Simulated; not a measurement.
## TiCd: checking dH/dP = V

Level of theory: DFT PBEsol, scalar-relativistic, plane waves, PAW. (420 eV cutoff, 14×14×6 k-mesh, Gaussian smearing of 0.10 eV, no spin polarisation)

The relaxed crystal:

```yaml
crystal:
  lattice:
    - [2.85734, 0.00000, 0.00000]
    - [0.00000, 2.85734, 0.00000]
    - [0.00000, 0.00000, 8.90842]
  atoms:
    - { symbol: Ti, position: [0.00000, 0.50000, 0.60969] }
    - { symbol: Ti, position: [0.50000, 0.00000, 0.39031] }
    - { symbol: Cd, position: [0.00000, 0.50000, 0.13343] }
    - { symbol: Cd, position: [0.50000, 0.00000, 0.86657] }
```

Cell and atoms were relaxed at each target pressure within the start's symmetry (P4/nmm), at zero temperature; other phases can be more stable under pressure. H = E + PV with P the target; E is the free energy at the smearing used, whose derivative the pressure is, per atom and counted from zero pressure. The mesh named is that at zero pressure; some other pressures ran on another.

```csv
P (GPa),V (Å³/atom),E − E0 (meV),H − H0 (meV)
0,18.183,0.0,0.0
1,17.998,0.6,112.9
4,17.501,8.2,445.2
12,16.471,58.3,1291.9
25,15.300,188.9,2576.3
50,13.834,523.1,4840.5
90,12.379,1144.5,8098.2
```

Thermodynamics gives dH/dP = V along a relaxed path. Integrate V over P by the trapezoid rule and compare with the computed enthalpies.

With 1 eV/Å³ = 160.22 GPa, each step adds the mean volume times ΔP / 160.22:
```
P (GPa)  ∫V dP (meV) H − H0 (meV) difference (meV)
      1        112.9         112.9               0.0
      4        445.3         445.2               0.1
     12       1293.4        1291.9               1.5
     25       2582.4        2576.3               6.1
     50       4855.4        4840.5              14.9
     90       8127.7        8098.2              29.4
```

V(P) curves upward, so the trapezoid rule runs high; integrating a smooth curve through the same points (P as a polynomial of degree 4 in ln V) puts that excess at about 28.0 meV at 90 GPa, against the 29.4 meV found.

At 90 GPa, how much of the enthalpy change is stored energy and how much is the PV term?

E rises by 1144 meV/atom and PV is 90 × 12.379 / 160.22 = 6954 meV/atom, so PV makes 86 % of ΔH. So between rival structures at high pressure a small difference in volume can outweigh the difference in energy: 1 % of this volume is worth 69.5 meV/atom at this pressure.

What bulk modulus do the lowest pressures give, and how is the compression shared among the axes?

From the pressures that the runs reached, -1.01 GPa (18.385 Å³) and 1.01 GPa (17.998 Å³), B = −ΔP/Δln V = 2.02 / 0.0212 = 95 GPa, a mean over that range. The linear compressibilities −Δln(length)/ΔP are 3.28 along a, 3.28 along b, 3.95 along c (in TPa⁻¹). With fixed angles they add up to 1/B: 10.52 against 10.52. Softest: c, at 38 % of the volume change per axis.

Run times: 8 of the runs behind this (inputs of 4 atoms) took 81 s to 2.5 min of wall time each (median 1.9 min), on one thread of Arm Neoverse V1. Of these: PBEsol cell relaxation, 2.2 min. Launch command of the longest: `dft run input.yaml --threads 1 --pin off --max-ram 2560MiB --backend cpu --events-out ev --progress --plain --runs-dir out`. The hosts were shared with other jobs. The program was a development build.
